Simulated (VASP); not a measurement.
# Al2O3 (R-3) in VASP: notebook

The runs below take Al2O3 through relaxation of cell and atoms, with revPBE+D3, revPBE+D3(BJ), revPBE+D4, revPBE+dDsC.

All numbers are computed with VASP 6.6.1; they aren't measurements. Logs are shortened: lines on timing, memory, paths and dates and some standing lists are left out, and cuts for length are marked.

## (1) Starting point

The structure is trigonal, space group R-3 (No. 148). The conventional cell has a = 4.798 Å, b = 4.798 Å, c = 13.388 Å, α = 90.00°, β = 90.00°, γ = 120.00°. Al (site symmetry 3) has 6 O at 1.83 to 2.00 Å as nearest neighbours. Al (site symmetry -3) is surrounded by 6 O at 1.92 Å. Al (site symmetry -3) is surrounded by 6 O at 1.91 Å. Around O (site symmetry 1) lie 4 Al at 1.83 to 2.00 Å.

Measurements of this composition are mostly on another form, of space group No. 167.

## (2) Relaxation of cell and atoms, revPBE+D3

The input, INCAR:

```
  PREC = Accurate
  ENCUT = 600
  EDIFF = 1E-7
  ISMEAR = -1
  SIGMA = 0.05
  LREAL = F
  LASPH = T
  NELM = 100
  ALGO = Normal
  ISIF = 3
  LWAVE = F
  LCHARG = F
  GGA = RE
  IVDW = 11
  IBRION = 2
  NSW = 40
  EDIFFG = -0.01
```

The input, KPOINTS:

```
Automatic mesh
0
Gamma
  5 5 5
```

The input, POSCAR:

```
Al2O3
1.0
    2.3988000139      1.3849478338      4.4627087000
   -2.3988000139      1.3849478338      4.4627087000
    0.0000000000     -2.7698956675      4.4627087000
Al O
4 6
Direct
    0.6931981500      0.6931981500      0.6931981500
    0.3068018500      0.3068018500      0.3068018500
    0.5000000000      0.5000000000      0.5000000000
    0.0000000000      0.0000000000      0.0000000000
    0.1079725200      0.3960377100      0.7203614700
    0.2796385300      0.8920274800      0.6039622900
    0.6039622900      0.2796385300      0.8920274800
    0.3960377100      0.7203614700      0.1079725200
    0.7203614700      0.1079725200      0.3960377100
    0.8920274800      0.6039622900      0.2796385300
```

Potentials or basis: VASP PAW PBE potentials, release 64 (Al, O).

Launch:

```bash
> cat potpaw_PBE.64/Al/POTCAR potpaw_PBE.64/O/POTCAR > POTCAR
> mpirun -np 1 vasp_std > vasp.out
```

OUTCAR:

```text
PREC = Accurate
   ENCUT = 600
   EDIFF = 1E-7
   ISMEAR = -1
   LREAL = F
   LASPH = T
   NELM = 100
   ISIF = 3
   GGA = RE
   IVDW = 11
   IBRION = 2
   NSW = 40
   EDIFFG = -0.01
 IVDW          = 11

 ion  position               nearest neighbor table
   1  0.693  0.693  0.693-   5 1.83   8 1.83   9 1.83  10 2.00   6 2.00   7 2.00   3 2.59   4 2.79
                             4 2.79   4 2.79   2 2.86   2 2.86   2 2.86   3 3.35   3 3.35   3 3.35
   2  0.307  0.307  0.307-  10 1.83   7 1.83   6 1.83   5 2.00   9 2.00   8 2.00   3 2.59   4 2.79
                             4 2.79   4 2.79   1 2.86   1 2.86   1 2.86   3 3.35   3 3.35   3 3.35
   3  0.500  0.500  0.500-   7 1.92   8 1.92   6 1.92   9 1.92   5 1.92  10 1.92   1 2.59   2 2.59
                             2 3.35   1 3.35   2 3.35   2 3.35   1 3.35   1 3.35
   4  0.000  0.000  0.000-   7 1.91   8 1.91   6 1.91   9 1.91   5 1.91  10 1.91   1 2.79   1 2.79
                             2 2.79   2 2.79   1 2.79   2 2.79
   5  0.108  0.396  0.720-   1 1.83   4 1.91   3 1.92   2 2.00
   6  0.280  0.892  0.604-   2 1.83   4 1.91   3 1.92   1 2.00
   7  0.604  0.280  0.892-   2 1.83   4 1.91   3 1.92   1 2.00
   8  0.396  0.720  0.108-   1 1.83   4 1.91   3 1.92   2 2.00
   9  0.720  0.108  0.396-   1 1.83   4 1.91   3 1.92   2 2.00
  10  0.892  0.604  0.280-   2 1.83   4 1.91   3 1.92   1 2.00

  LATTYP: Found a trigonal (rhomboedric) cell.
 ALAT       =     5.2524366679
 COS(alpha) =     0.5828459811

  Lattice vectors:

 A1 = (   2.3988000139,   1.3849478338,   4.4627087000)
 A2 = (  -2.3988000139,   1.3849478338,   4.4627087000)
 A3 = (   0.0000000000,  -2.7698956675,   4.4627087000)

Analysis of symmetry for initial positions (statically):
=====================================================================
 Subroutine PRICEL returns:
 Original cell was already a primitive cell.

 Routine SETGRP: Setting up the symmetry group for a
 trigonal (rhombohedral) supercell.

 Subroutine GETGRP returns: Found  6 space group operations
 (whereof  6 operations were pure point group operations)
 out of a pool of 12 trial point group operations.

The static configuration has the point symmetry S_6 .

Analysis of symmetry for dynamics (positions and initial velocities):
=====================================================================
 Subroutine PRICEL returns:
 Original cell was already a primitive cell.

 Routine SETGRP: Setting up the symmetry group for a
 trigonal (rhombohedral) supercell.

 Subroutine GETGRP returns: Found  6 space group operations
 (whereof  6 operations were pure point group operations)
 out of a pool of 12 trial point group operations.

[... 94 lines left out ...]
  0.400000  0.400000  0.400000      2.000000
 -0.400000  0.400000  0.400000      6.000000
   k-points           NKPTS =     23   k-points in BZ     NKDIM =     23   number of bands    NBANDS=     30
   number of dos      NEDOS =    301   number of ions     NIONS =     10
   total plane-waves  NPLWV =  74088
   dimension x,y,z NGX =    42 NGY =   42 NGZ =   42
   dimension x,y,z NGXF=    84 NGYF=   84 NGZF=   84
   ions per type =               4   6
   NGX,Y,Z   is equivalent  to a cutoff of  13.29, 13.29, 13.29 a.u.
   NGXF,Y,Z  is equivalent  to a cutoff of  26.59, 26.59, 26.59 a.u.
 SYSTEM =  unknown system
   PREC   = accura    normal or accurate (medium, high low for compatibility)
   ISTART =      0    job   : 0-new  1-cont  2-samecut
   ICHARG =      2    charge: 1-file 2-atom 10-const
   ISPIN  =      1    spin polarized calculation?
   LNONCOLLINEAR =      F non collinear calculations
   LSORBIT =      F    spin-orbit coupling
   LASPH  =      T    aspherical Exc in radial PAW
   ENCUT  =  600.0 eV  44.10 Ry    6.64 a.u.  10.49 10.49 10.49*2*pi/ulx,y,z
   NELM   =    100;   NELMIN=  2; NELMDL= -5     # of ELM steps
   EDIFF  = 0.1E-06   stopping-criterion for ELM
   LREAL  =      F    real-space projection
   EDIFFG = -.1E-01   stopping-criterion for IOM
   NSW    =     40    number of steps for IOM
   IBRION =      2    ionic relax: 0-MD 1-quasi-New 2-CG
   NFREE  =      1    steps in history (QN), initial steepest desc. (CG)
   ISIF   =      3    stress and relaxation
   ISYM   =      2    0-nonsym 1-usesym 2-fastsym
   POTIM  = 0.5000    time-step for ionic-motion
   TEBEG  =    0.0;   TEEND  =   0.0 temperature during run
   PSTRESS=    0.0 pullay stress
   NELECT =      48.0000    total number of electrons
   NUPDOWN=      -1.0000    fix difference up-down
   EMIN   =  10.00;   EMAX   =-10.00  energy-range for DOS
   EFERMI =   0.00;   METHOD = LEGACY
   ISMEAR =    -1;   SIGMA  =   0.05  broadening in eV -4-tet -1-fermi 0-gaus
   EFERMI_NEDOS =   21; number of points for ismear=-14 and -15
   IALGO  =     38    algorithm
   IMIX   =      4    mixing-type and parameters
     AMIX     =   0.40;   BMIX     =  1.00
     AMIX_MAG =   1.60;   BMIX_MAG =  1.00
  volume/ion in A,a.u.               =       8.90        60.03
  Fermi-wavevector in a.u.,A,eV,Ry     =   1.332793  2.518614 24.168548  1.776338
  Thomas-Fermi vector in A             =   2.461701
   LORBIT       =      0    0 simple, 1 ext, 2 COOP (PROOUT), +10 PAW based schemes
   GGA     = RE    functional components
   LHFCALC =     F    Hartree Fock is set to
   AEXX    =    0.0000 exact exchange contribution
   IVDW    =    11    specifies the selected vdW correction
   LEPSILON=     F    determine dielectric tensor
   LRPA    =     F    only Hartree local field effects (RPA)
 conjugate gradient relaxation of ions
 non-spin polarized calculation
  energy-cutoff  :      600.00
  volume of cell :       88.96
 maximum number of plane-waves:      3000
 NGX is ok and might be reduce to    42
   NGX = 21   NGY = 21   NGZ = 21

--------------------------------------- Ionic step        1  -------------------------------------------

 number of electron      47.9999995 magnetization

 Free energy of the ion-electron system (eV)
  ---------------------------------------------------
  ext. energy  EPLUGINS =         0.00000000
  ---------------------------------------------------
  free energy    TOTEN  =       -70.82506054 eV

  energy without entropy =      -70.82506054  energy(sigma->0) =      -70.82506054

------------------------ aborting loop because EDIFF is reached ----------------------------------------

 Edisp (eV)   -2.77441

 E8    (eV) :    -1.0637
[... 375 lines left out ...]
--------------------------------------- Ionic step        9  -------------------------------------------

 number of electron      48.0000000 magnetization

 Free energy of the ion-electron system (eV)
  ---------------------------------------------------
  ext. energy  EPLUGINS =         0.00000000
  ---------------------------------------------------
  free energy    TOTEN  =       -70.90395393 eV

  energy without entropy =      -70.90395393  energy(sigma->0) =      -70.90395393

 E-fermi :   6.5915     XC(G=0): -11.1220

 val. band max:        5.4101563169   @ k =   0.0000   0.0000   0.0000
 cond. band min:      11.3671413631   @ k =   0.0000   0.0000   0.0000
 fundamental gap:      5.9569850461
 Fermi energy:         6.5914695858

 k-point     1 :       0.0000    0.0000    0.0000
  band No.  band energies     occupation
      1     -13.7146      2.00000
      2     -11.4324      2.00000
      3     -11.1186      2.00000
      4     -11.1186      2.00000
      5     -11.0903      2.00000
      6     -11.0903      2.00000
[... 789 lines left out ...]
  FREE ENERGIE OF THE ION-ELECTRON SYSTEM (eV)
  ---------------------------------------------------
  free  energy   TOTEN  =       -73.6404471977 eV

  energy  without entropy=      -73.6404471977  energy(sigma->0) =      -73.64044720

 reached required accuracy - stopping structural energy minimisation
```

CONTCAR:

```text
Al2O3
   1.00000000000000
     2.4126501406843297    1.3929442081473868    4.4758053025333639
    -2.4126501406147800    1.3929442082678496    4.4758053025333639
    -0.0000000000695494   -2.7858884163143687    4.4758053025332751
  Al              O
     4     6
Direct
     0.6936302623370432    0.6936302623370432    0.6936302623370432
     0.3063697376629567    0.3063697376629567    0.3063697376629568
     0.5000000000000000    0.5000000000000000    0.5000000000000000
     0.0000000000000000    0.0000000000000000    0.0000000000000000
     0.1067721427050488    0.3972565330285432    0.7235797429738891
     0.2764202570261108    0.8932278572949511    0.6027434669714571
     0.6027434669714566    0.2764202570261108    0.8932278572949516
     0.3972565330285434    0.7235797429738894    0.1067721427050485
     0.7235797429738893    0.1067721427050490    0.3972565330285430
     0.8932278572949514    0.6027434669714569    0.2764202570261110

  0.00000000E+00  0.00000000E+00  0.00000000E+00
  0.00000000E+00  0.00000000E+00  0.00000000E+00
  0.00000000E+00  0.00000000E+00  0.00000000E+00
  0.00000000E+00  0.00000000E+00  0.00000000E+00
  0.00000000E+00  0.00000000E+00  0.00000000E+00
  0.00000000E+00  0.00000000E+00  0.00000000E+00
  0.00000000E+00  0.00000000E+00  0.00000000E+00
  0.00000000E+00  0.00000000E+00  0.00000000E+00
  0.00000000E+00  0.00000000E+00  0.00000000E+00
  0.00000000E+00  0.00000000E+00  0.00000000E+00
```

Run time: 4.1 min. Hardware: 1 thread of AMD EPYC 9R45 (Zen 5), shared host; peak memory 0.28 GiB.

Results:

- Free energy: -73.6404 eV
- Relaxed volume: 9.03 Å³/atom
- Relaxed cell: a = 5.272 Å, b = 5.272 Å, c = 5.272 Å, α = 54.47°, β = 54.47°, γ = 54.47°
- Space group after relaxing (to 0.05 Å): R-3 (No. 148)
- Energy gained by relaxing: 4.1 meV/atom
- Ionic steps: 9
- Pressure after relaxing: 0.0 GPa
- Largest force after relaxing: 0.010 eV/Å
- Band gap on the k mesh: 5.96 eV, direct
- Dispersion energy per atom: -0.274 eV

Forces on the atoms (eV/Å):
```
Al   0.000  0.000  0.010
Al   0.000  0.000 -0.010
Al   0.000  0.000  0.000
Al   0.000  0.000  0.000
O    0.001  0.000  0.000
O    0.001 -0.001  0.000
O    0.001  0.001  0.000
O   -0.001 -0.001  0.000
O   -0.001  0.001  0.000
O   -0.001  0.000  0.000
```

The path:
| step | energy change (eV) | largest force (eV/Å) | pressure (GPa) | volume (Å³) |
| --- | --- | --- | --- | --- |
| 1 | 0.0000 | 0.4319 | 4.59 | 88.96 |
| 2 | -0.0035 | 0.2890 | -5.02 | 92.28 |
| 3 | -0.0373 | 0.1194 | -0.52 | 90.63 |
| 4 | -0.0405 | 0.0344 | -0.20 | 90.41 |
| 5 | -0.0407 | 0.0349 | -0.09 | 90.34 |
| 6 | -0.0409 | 0.0165 | 0.01 | 90.26 |
| 7 | -0.0409 | 0.0165 | 0.01 | 90.26 |
| 8 | -0.0410 | 0.0120 | 0.01 | 90.25 |
| 9 | -0.0410 | 0.0098 | 0.01 | 90.25 |

Final structure:
```cif
data_structure
_symmetry_space_group_name_H-M 'P 1'
_symmetry_Int_Tables_number 1
_cell_length_a 5.2720
_cell_length_b 5.2720
_cell_length_c 5.2720
_cell_angle_alpha 54.469
_cell_angle_beta 54.469
_cell_angle_gamma 54.469
_cell_volume 90.25
loop_
_atom_site_label
_atom_site_type_symbol
_atom_site_fract_x
_atom_site_fract_y
_atom_site_fract_z
_atom_site_occupancy
Al1 Al 0.69363 0.69363 0.69363 1
Al2 Al 0.30637 0.30637 0.30637 1
Al3 Al 0.50000 0.50000 0.50000 1
Al4 Al 0.00000 0.00000 0.00000 1
O1 O 0.10677 0.39726 0.72358 1
O2 O 0.27642 0.89323 0.60274 1
O3 O 0.60274 0.27642 0.89323 1
O4 O 0.39726 0.72358 0.10677 1
O5 O 0.72358 0.10677 0.39726 1
O6 O 0.89323 0.60274 0.27642 1
```

Levels at points of the mesh, in eV from the valence-band top:
```csv
k point,band 22,band 23,band 24,band 25,band 26,band 27
"(0.00, 0.00, 0.00)",-0.02,-0.02,0.00,5.96,8.98,10.89
```

Caveat: the PAW data sets were made with another functional, which shifts forces and pressure a little.

(Continued in part 2 of 2.)
